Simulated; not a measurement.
# Ta2Se (P4/nmm): a series of runs

The runs below take Ta2Se through relaxation of cell and atoms, with r2SCAN, r2SCAN+D3(BJ), r2SCAN+D3(BJ)-ATM, r2SCAN+D4, r2SCAN+rVV10.

All numbers are computed with an electronic-structure code; they aren't measurements. Logs are shortened: lines on timing, memory, paths and dates and some standing lists are left out, and cuts for length are marked.

## 1. The structure

Symmetry: P4/nmm, No. 129, tetragonal system. The conventional cell has a = 3.375 Å, b = 3.375 Å, c = 9.832 Å, α = 90.00°, β = 90.00°, γ = 90.00°. Ta (site symmetry 4mm) has 9 Ta at 2.83 to 3.17 Å and 1 Se at 2.84 Å as nearest neighbours. Ta (site symmetry 4mm) is surrounded by 4 Se at 2.67 Å and 4 Ta at 2.90 Å. Se (site symmetry 4mm) has 5 Ta at 2.67 to 2.84 Å as nearest neighbours.

## 2. Relaxation of cell and atoms, r2SCAN

Input file input.yaml:

```yaml
crystal:
  lattice:
    - [3.375, 0.0, 0.0]
    - [0.0, 3.375, 0.0]
    - [0.0, 0.0, 9.832]
  atoms:
    - { symbol: Ta, position: [0.0, 0.5, 0.9224] }
    - { symbol: Ta, position: [0.5, 0.0, 0.0776] }
    - { symbol: Ta, position: [0.0, 0.5, 0.2447] }
    - { symbol: Ta, position: [0.5, 0.0, 0.7553] }
    - { symbol: Se, position: [0.0, 0.5, 0.6335] }
    - { symbol: Se, position: [0.5, 0.0, 0.3665] }
hamiltonian:
  xc: r2scan
  pseudopotentials: { kind: paw }
kpoints:
  mp_grid: { grid: [8, 8, 3] }
scf:
  occupations: { method: fermi_dirac, width: 0.05 }
output:
  forces: true
  stress: true
  eigenvalues: true
  write_density: true
  write_potential: true
  elf: true
  volumetric_format: npy
relax:
  f_tol: 0.01
  max_steps: 40
  cell: { stress_tol: 0.05 }
```

Potentials or basis: built-in PAW.

The run is started by

```sh
$ dft run input.yaml --threads 2 --pin off --max-ram 5632MiB --backend cpu --events-out ev --progress --plain --runs-dir out
```

Standard output:

```text
Warning: RAYON_NUM_THREADS=2 ignored (pool sized by the plan → 2); use --threads N
Engine: dft, aarch64-unknown-linux-gnu
Pseudopotentials: kind: paw
Pseudopotential: Ta, paw, valence charge 13, recommended cutoff 500 eV (meta_gga), Ta.paw
Pseudopotential: Se, paw, valence charge 16, recommended cutoff 500 eV (meta_gga), Se.paw
Functional definition: r2SCAN
  parameter k0 = 0.174
  parameter k1 = 0.065
  parameter a1 = 4.9479
  exchange = r2scan_x(k0 = k0, k1 = k1, a1 = a1)
  correlation = r2scan_c
Crystal: 6 atoms, lattice volume = 111.993 Å³
Basis set: ecut = 500 eV, 2835 PW (Γ), exchange–correlation on 100×100×288 points (64 copies of the dense FFT grid, shifted against one another)
Bands: 51, of which v1, the nominal top of the filled ones, is band 42 counted from 1 (41 counted from 0)
Symmetry: 16 space group operations
Space group: P4/nmm (ITA 129), of the structure as read, at distance tolerance 4.8e-5 Å
k-points: 30 of 192
Non-local potential: Ta, projectors of the file, l = 0: 3, l = 1: 2, l = 2: 2, l = 3: 1
Non-local potential: Se, projectors of the file, l = 0: 2, l = 1: 2, l = 2: 3, l = 3: 1
PAW form: soft (Blöchl's): semilocal exchange-correlation on the pseudo side does not see the compensation charge
PAW frozen core: Ta, regenerated for the run's functional (the file was generated under x = pbe(κ = 0.804, μ = 0.2195149727645171), c = pbe(β = 0.06672455060314922))
PAW frozen core: Se, regenerated for the run's functional (the file was generated under x = pbe(κ = 0.804, μ = 0.2195149727645171), c = pbe(β = 0.06672455060314922))
PAW one-centre angular grid: Ta, 590 points (default); XC on 160 Gauss nodes
PAW one-centre angular grid: Se, 590 points (default); XC on 160 Gauss nodes
Initial density: superposition of atomic densities (neutral atoms: chi_scale 0, normalization atom), corrected by the library's trained network
Initial wavefunctions: pseudopotential atomic-orbital guess
Functional: x = r2scan, c = r2scan; τ floored in thin density (d = 2e-4 eV/Å³)
SCF iter   1: F=—  HF=-50736.540496 eV  |F-HF|=—  |Δ(HF+E_count)|=         —  Δρ=8.26e-3  dr2=1.22e-1  dr2_τ=8.61e-2  ethr=1.77e-3  ⟨swp⟩=6.1  Hψ=5795  notcnv=0  defer=5
preconditioner: auto → Kerker (q_TF=auto, 2.601 Å⁻¹)  [metal: Δε(μ)=0.043 eV  Ē_g=7.259 eV  σ=0.050 eV  W_gap=0.21  n_scr=28 (ndim 8)  ℏωp=19.8 eV  f_vac=0.000  D(μ)=3.17/eV (n_scr^D=26)]
SCF iter   2: F=—  HF=-50736.649102 eV  |F-HF|=—  |Δ(HF+E_count)|=   1.09e-1  Δρ=5.28e-3  dr2=3.35e-2  dr2_τ=1.82e-3  ethr=1.45e-4  ⟨swp⟩=2.1  Hψ=2436  notcnv=0  defer=44
SCF iter   3: F=—  HF=-50736.655047 eV  |F-HF|=—  |Δ(HF+E_count)|=   5.95e-3  Δρ=1.55e-3  dr2=9.08e-3  dr2_τ=4.56e-4  ethr=3.99e-5  ⟨swp⟩=2.3  Hψ=1960  notcnv=0  defer=44
SCF iter   4: F=—  HF=-50736.654914 eV  |F-HF|=—  |Δ(HF+E_count)|=   1.33e-4  Δρ=5.47e-4  dr2=1.12e-3  dr2_τ=1.83e-5  ethr=1.08e-5  ⟨swp⟩=2.3  Hψ=2152  notcnv=0  defer=44
SCF iter   5: F=—  HF=-50736.654904 eV  |F-HF|=—  |Δ(HF+E_count)|=   1.05e-5  Δρ=1.82e-4  dr2=3.06e-4  dr2_τ=1.10e-5  ethr=1.33e-6  ⟨swp⟩=2.3  Hψ=2035  notcnv=0  defer=44
SCF iter   6: F=—  HF=-50736.654872 eV  |F-HF|=—  |Δ(HF+E_count)|=   3.23e-5  Δρ=7.16e-5  dr2=3.83e-5  dr2_τ=8.21e-7  ethr=3.65e-7  ⟨swp⟩=2.0  Hψ=2603  notcnv=0  defer=44
SCF iter   7: F=—  HF=-50736.654869 eV  |F-HF|=—  |Δ(HF+E_count)|=   2.76e-6  Δρ=3.64e-5  dr2=4.55e-6  dr2_τ=2.77e-7  ethr=4.56e-8  ⟨swp⟩=2.1  Hψ=1819  notcnv=0  defer=44
SCF iter   8: F=—  HF=-50736.654868 eV  |F-HF|=—  |Δ(HF+E_count)|=   5.02e-7  Δρ=1.31e-5  dr2=4.39e-7  dr2_τ=9.68e-9  ethr=5.42e-9  ⟨swp⟩=2.2  Hψ=2601  notcnv=0  defer=44
SCF iter   9: F=-50736.654868 eV  HF=-50736.654868 eV  |F-HF|=3.41e-9  |Δ(HF+E_count)|=   6.70e-8  Δρ=4.26e-6  dr2=2.36e-8  dr2_τ=1.19e-9  ethr=1.19e-10  ⟨swp⟩=14.1  Hψ=10376  notcnv=0
SCF 1 converged in 9 iterations: F = -50736.654868 eV  dr2 = 2.36e-8
relax step   1: F+E_penalty+E_count = -50736.65486846 eV  Δ(F+E_penalty+E_count) = +0.000e0 eV  max|allowed force component| = 1.541e-1 eV/Å  Δτ_max = 0.0000 Å  P = +0.738 GPa  Ω = 111.993 Å³  (9 SCF iters, dr2 threshold 1.00e-7 eV, accepted)
Crystal: 6 atoms, lattice volume = 117.566 Å³
Basis set: ecut = 500 eV, 2981 PW (Γ), exchange–correlation on 100×100×288 points (64 copies of the dense FFT grid, shifted against one another)
Initial density: handed on by an earlier stage of this run
Initial wavefunctions: those handed on with the density
SCF iter   1: F=—  HF=-50735.861613 eV  |F-HF|=—  |Δ(HF+E_count)|=         —  Δρ=2.52e-2  dr2=3.13e0  dr2_τ=3.25e0  ethr=3.10e-3  ⟨swp⟩=8.8  Hψ=6363  notcnv=0  defer=1
preconditioner: auto → LDOS  [metal: Δε(μ)=0.027 eV  Ē_g=7.323 eV  σ=0.050 eV  W_gap=0.13  n_scr=28 (ndim 8)  ℏωp=19.4 eV  f_vac=0.060  D(μ)=4.31/eV (n_scr^D=28)  β→1.0]
SCF iter   2: F=—  HF=-50736.752031 eV  |F-HF|=—  |Δ(HF+E_count)|=   8.90e-1  Δρ=1.52e-2  dr2=3.64e-1  dr2_τ=1.37e-2  ethr=3.10e-3  ⟨swp⟩=3.4  Hψ=3278  notcnv=0  defer=39
SCF iter   3: F=—  HF=-50736.668660 eV  |F-HF|=—  |Δ(HF+E_count)|=   8.34e-2  Δρ=3.37e-3  dr2=3.12e-2  dr2_τ=1.80e-3  ethr=4.33e-4  ⟨swp⟩=3.0  Hψ=3041  notcnv=0  defer=39
[... 80 lines left out ...]
SCF 8 converged in 6 iterations: F = -50736.697271 eV  dr2 = 4.62e-9
relax step   8: F+E_penalty+E_count = -50736.69727078 eV  Δ(F+E_penalty+E_count) = -2.350e-6 eV  max|allowed force component| = 2.244e-3 eV/Å  Δτ_max = 0.0023 Å  P = +0.003 GPa  Ω = 116.747 Å³  energy of the carried Pulay correction = -1.230e-3 eV  (6 SCF iters, dr2 threshold 1.00e-8 eV, accepted)
Basis set: ecut = 500 eV, 2965 PW (Γ), exchange–correlation on 100×100×300 points (64 copies of the dense FFT grid, shifted against one another)
Initial wavefunctions: pseudopotential atomic-orbital guess (no wavefunctions were taken with the density)
iter 1 solved again at ethr=1.65e-8 eV; its pass at ethr=3.10e-3 eV (dr2=1.38e-5 eV) is discarded
SCF iter   1: F=—  HF=-50736.698218 eV  |F-HF|=—  |Δ(HF+E_count)|=         —  Δρ=2.08e-4  dr2=2.02e-6  dr2_τ=1.33e-5  ethr=1.65e-8  ⟨swp⟩=4.0  Hψ=10778  notcnv=0
preconditioner: auto → LDOS  [metal: Δε(μ)=0.055 eV  Ē_g=7.194 eV  σ=0.050 eV  W_gap=0.26  n_scr=28 (ndim 8)  ℏωp=19.4 eV  f_vac=0.023  D(μ)=3.46/eV (n_scr^D=26)  β→1.0]
SCF iter   2: F=—  HF=-50736.698531 eV  |F-HF|=—  |Δ(HF+E_count)|=   3.13e-4  Δρ=8.02e-6  dr2=5.64e-8  dr2_τ=7.01e-9  ethr=2.40e-9  ⟨swp⟩=2.6  Hψ=2464  notcnv=0
SCF iter   3: F=—  HF=-50736.698531 eV  |F-HF|=—  |Δ(HF+E_count)|=   3.52e-8  Δρ=2.20e-6  dr2=9.01e-9  dr2_τ=8.15e-10  ethr=6.71e-11  ⟨swp⟩=2.0  Hψ=2675  notcnv=0
SCF iter   4: F=—  HF=-50736.698531 eV  |F-HF|=—  |Δ(HF+E_count)|=  8.88e-10  Δρ=6.88e-7  dr2=2.10e-9  dr2_τ=7.71e-11  ethr=1.07e-11  ⟨swp⟩=2.0  Hψ=2667  notcnv=0
SCF iter   5: F=—  HF=-50736.698531 eV  |F-HF|=—  |Δ(HF+E_count)|=  5.82e-11  Δρ=2.59e-7  dr2=9.70e-11  dr2_τ=1.23e-11  ethr=2.50e-12  ⟨swp⟩=2.0  Hψ=1755  notcnv=0
SCF iter   6: F=-50736.698531 eV  HF=-50736.698531 eV  |F-HF|=7.28e-12  |Δ(HF+E_count)|=  2.91e-11  Δρ=6.97e-8  dr2=1.48e-11  dr2_τ=1.08e-12  ethr=1.00e-12  ⟨swp⟩=7.7  Hψ=7422  notcnv=0
SCF 9 converged in 6 iterations: F = -50736.698531 eV  dr2 = 1.48e-11
relax step   9: F+E_penalty+E_count = -50736.69853117 eV  Δ(F+E_penalty+E_count) = -1.260e-3 eV  max|allowed force component| = 2.358e-3 eV/Å  Δτ_max = 0.0000 Å  P = +0.007 GPa  Ω = 116.747 Å³  stress off target by 8.87e-3 GPa  SCF on the basis re-selected at this cell (its energy is not comparable with the rows above)  (6 SCF iters)
basis re-selected at this cell: Δ(F+E_penalty+E_count) = -1.260e-3 eV, ΔP = +0.005 GPa vs the last step (what re-selecting the basis moved, of the pressure what is left beyond the Pulay correction that the steps carried, after the strain that the cell walked since its last selection, with what the two solves' SCF thresholds leave and, on support functions, any second-order correction that the steps lacked; it is no measure of the basis error at this ecutwfc). The dense FFT grid was sized anew with the basis: this SCF ran on 25×25×75 points, the steps before it on 25×25×72, so part of this shift can come from that change (see relax.cell in the input reference). This SCF's stress stands 8.87e-3 GPa from its target on what of the cell is left free (relax.cell.stress_tol is 5.00e-2 GPa) and its largest allowed force component is 2.36e-3 eV/Å (relax.f_tol is 1.00e-2 eV/Å): within both
SCF converged after 6 iterations
Free energy (F): -50736.698531 eV
Harris-Foulkes:  -50736.698531 eV  (|F-HF|=7.28e-12)
Internal energy: -50736.669910 eV  (E = F + TS)
E sigma→0 (E₀):  -50736.684220 eV
Entropy (-TS):   -0.028622 eV (-4.770 meV/atom)
Fermi energy:    16.061167 eV
--- Per-component energies (eV) ---
  E_band       = -1227.425694
  E_kinetic    = 1709.460225
  E_local      = -7310.199572  (includes V_loc(G=0)·N_el)
  E_nonlocal   = -1130.438741
  E_hartree    = 3310.411638
  E_xc         = -1016.632180
  E_vxc        = -1102.658279  (∫ρ·V_xc dr)
  E_paw        = -37542.762564  (= ΣΔE_a)
  E_vpaw       = -69.445186  (= ΣTr[D̂ρ^β])
  E_aug_tail   = -0.000111  (compensation charges beyond the density's cutoff)
  E_vtau       = 55.032676  (kinetic-family band-sum trace: ∫τ·v_τ [+ j·A + Jᵃ·Aᵃ] dr)
  E_ewald      = -8749.953942
  E_core_change = -6.554662  (= ΣΔE_core)
  E_smearing   = -0.028622  (= −TS)
  E_closure    = -0.000000  (closes the sum)
  Σ components = -50736.698531   (vs F -50736.698531, Δ=0.00e0)
--- Forces (eV/Å), atoms counted from 1 ---
  atom   1  Ta     0.00000000     0.00000000    -0.00235752
  atom   2  Ta     0.00000000     0.00000000     0.00235752
  atom   3  Ta    -0.00000000     0.00000000    -0.00006861
  atom   4  Ta    -0.00000000     0.00000000     0.00006861
  atom   5  Se     0.00000000     0.00000000     0.00034622
  atom   6  Se     0.00000000     0.00000000    -0.00034622
  max |Σ_I F_I| component: 4.34e-19 eV/Å
--- Stress (GPa, compression-positive) ---
        0.006324       0.000000       0.000000
        0.000000       0.006324       0.000000
        0.000000       0.000000       0.008872
  P = ⅓ Tr σ = 0.0072 GPa (0.072 kbar)
--- Band table (eV; the first three rows and the last of 30) ---
  k-point 0: bands = ["-54.3005", "-54.2997", "-53.3232", "-53.2010", "-33.7817", "-33.7817", "-33.7755", "-33.7755", "-33.7752", "-33.7752", "-33.7625", "-33.7625", "-33.7574", "-33.7573", "-20.2131", "-20.2131", "-20.1944", "-20.1944", "-20.1560", "-20.1065", "-19.4496", "-19.2625", "-19.2625", "-19.0262", "-18.7760", "-18.7760", "-0.1399", "0.1994", "7.9214", "9.9502", "10.1833", "11.6919", "11.8268", "12.7109", "12.8514", "12.8514", "13.1207", "13.1207", "14.9288", "15.9186", "16.2259", "16.2259", "16.3790", "16.3790", "16.8002", "17.4459", "17.7981", "18.3909", "18.5384", "18.5384", "18.6305"]
  k-point 1: bands = ["-54.3005", "-54.2997", "-53.3232", "-53.2010", "-33.7817", "-33.7817", "-33.7755", "-33.7755", "-33.7752", "-33.7752", "-33.7625", "-33.7625", "-33.7574", "-33.7573", "-20.2131", "-20.2131", "-20.1944", "-20.1944", "-20.1562", "-20.1064", "-19.4496", "-19.2625", "-19.2625", "-19.0262", "-18.7760", "-18.7760", "-0.1206", "0.1768", "8.1827", "9.0377", "10.9784", "11.6945", "11.8083", "12.7033", "12.8620", "12.8620", "13.1084", "13.1084", "14.9434", "15.9191", "16.2256", "16.2256", "16.3709", "16.3709", "16.7989", "16.9672", "17.6202", "18.3607", "18.5919", "18.5919", "18.6323"]
  k-point 2: bands = ["-54.2992", "-54.2984", "-53.3181", "-53.2051", "-33.7816", "-33.7815", "-33.7756", "-33.7755", "-33.7753", "-33.7752", "-33.7627", "-33.7627", "-33.7570", "-33.7569", "-20.2416", "-20.2382", "-20.2035", "-20.1878", "-20.1659", "-20.1064", "-19.4389", "-19.3060", "-19.2485", "-18.9862", "-18.7974", "-18.7967", "0.0031", "0.3288", "8.1599", "9.9670", "10.3323", "11.4381", "11.8888", "11.8947", "12.7315", "12.7914", "12.9772", "13.4437", "15.1103", "15.6004", "15.7229", "16.0175", "16.1967", "16.4263", "16.9505", "17.3902", "17.7142", "17.7935", "18.7168", "18.8469", "19.0593"]
  k-point 29: bands = ["-54.2851", "-54.2851", "-53.2518", "-53.2518", "-33.7797", "-33.7797", "-33.7766", "-33.7766", "-33.7762", "-33.7762", "-33.7644", "-33.7644", "-33.7519", "-33.7519", "-20.4242", "-20.4242", "-20.3804", "-20.3804", "-20.0601", "-20.0601", "-19.4724", "-19.4724", "-19.2374", "-19.2374", "-18.8085", "-18.8085", "1.5131", "1.5131", "9.5340", "9.5340", "9.9121", "9.9121", "10.7314", "10.7314", "12.5940", "12.5940", "13.7879", "13.7879", "14.0143", "14.0143", "15.4290", "15.4290", "17.2489", "17.2489", "19.1137", "19.1137", "19.4593", "19.4593", "19.4612", "19.4612", "20.2513"]
--- Relaxed structure (8 steps of the walk, 7 accepted, 1 SCFs on fresh bases) ---
  F+E_penalty+E_count = -50736.69853117 eV   max|allowed force component| = 2.358e-3 eV/Å   (the final SCF, on the basis selected at the relaxed cell)
  cell:  # Å, volume = 116.7469 Å³
    - [3.3762426365548133, 6.742502648721641e-35, 0.0]
    - [6.742502648721641e-35, 3.3762426365548133, 0.0]
    - [0.0, 0.0, 10.24184070770886]
  atoms:
    - { symbol: Ta, position: [3.107716818055407e-35, 0.5, 0.925625708621218] }
    - { symbol: Ta, position: [0.5, -4.4581711675630444e-36, 0.07437429137878207] }
    - { symbol: Ta, position: [-1.8575713198178104e-38, 0.5, 0.23349151638764595] }
    - { symbol: Ta, position: [0.5, -2.0061770254033676e-36, 0.7665084836123539] }
    - { symbol: Se, position: [-1.6067991916425145e-35, 0.5, 0.6477123799931376] }
    - { symbol: Se, position: [0.5, -1.1145427918907584e-36, 0.3522876200068623] }
```

It took 1.7 min on 2 threads of Arm Neoverse V2, shared host; peak memory 0.72 GiB.

What came out:

```yaml
Free_energy: -50736.6985 eV
Relaxed_volume: 19.46 Å³/atom
Relaxed_cell: a = 3.376 Å, b = 3.376 Å, c = 10.242 Å, α = 90.00°, β = 90.00°, γ = 90.00°
Space_group_after_relaxing_to_0.05_Å: P4/nmm (No. 129)
Energy_gained_by_relaxing: 7.3 meV/atom
Ionic_steps: 8
Pressure_after_relaxing: 0.0 GPa
Band_gap_on_the_k_mesh: none (metal or under the smearing width)
```

Forces in eV/Å, atoms in the order of the input:
```
Ta   0.000  0.000 -0.002
Ta   0.000  0.000  0.002
Ta   0.000  0.000  0.000
Ta   0.000  0.000  0.000
Se   0.000  0.000  0.000
Se   0.000  0.000  0.000
```

The path:
| step | energy change (eV) | largest force (eV/Å) | volume (Å³) |
| --- | --- | --- | --- |
| 1 | 0.0000 | 0.1541 | 111.99 |
| 2 | -0.0111 | 0.3855 | 117.57 |
| 3 | -0.0387 | 0.1548 | 116.17 |
| 4 | -0.0412 | 0.0794 | 116.11 |
| 5 | -0.0423 | 0.0111 | 116.40 |
| 6 | -0.0424 | 0.0127 | 116.68 |
| 7 | -0.0424 | 0.0022 | 116.75 |
| 8 | -0.0437 | 0.0024 | 116.75 |

Final structure:
```
Ta Se
1.0
     3.37624    0.00000    0.00000
     0.00000    3.37624    0.00000
     0.00000    0.00000   10.24184
Ta Se
4 2
Direct
  0.00000 0.50000 0.92563
  0.50000 0.00000 0.07437
  0.00000 0.50000 0.23349
  0.50000 0.00000 0.76651
  0.00000 0.50000 0.64771
  0.50000 0.00000 0.35229
```

Levels at points of the mesh, in eV from the Fermi level:
| k point | band 38 | band 39 | band 40 | band 41 | band 42 | band 43 | band 44 | band 45 | band 46 | band 47 |
| --- | --- | --- | --- | --- | --- | --- | --- | --- | --- | --- |
| (0.00, 0.00, 0.00) | -2.94 | -1.13 | -0.14 | 0.16 | 0.16 | 0.32 | 0.32 | 0.74 | 1.38 | 1.74 |
| (0.00, -0.50, 0.00) | -1.86 | -1.53 | -1.53 | -1.33 | -1.33 | 0.61 | 0.61 | 1.34 | 1.34 | 2.70 |
| (-0.50, -0.50, 0.00) | -2.27 | -2.05 | -2.05 | -0.65 | -0.65 | 1.47 | 1.47 | 2.93 | 2.93 | 3.40 |

Caveat: the plane-wave basis is chosen anew once the cell has moved, so the energies of steps on either side of that aren't comparable; the PAW data sets come from PBE, with cores solved anew for the run's functional, which leaves a small shift of forces and pressure. Zero-point motion and thermal expansion aren't in these numbers.

[end of part 1 of 3]
